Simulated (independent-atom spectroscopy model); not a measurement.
Simulated ion backscattering from a thin film (Rutherford cross sections with L'Ecuyer screening, mean atomic weights, no energy loss or resonances); ideal resolution, and atoms about as light as the ion give no peak. Conditions: 2.3 MeV ⁴He ions, scattering angle 120°.

Question: Every element of the compound shows at least one peak. Which elements are present, and in what ratio?

```
energy (keV)  relative intensity
        1578               100.0
        1816                52.2
```

In this model the signal per atom, relative to the largest, is 0.479 for the peak at 1578, 1.00 for the peak at 1816.

Answer: VS₄. Assignments: 1578 S, 1816 V. Intensity over signal per atom gives S 100.0/0.479 ≈ 210, V 52.2/1.00 ≈ 52, in the ratio 4 : 1.
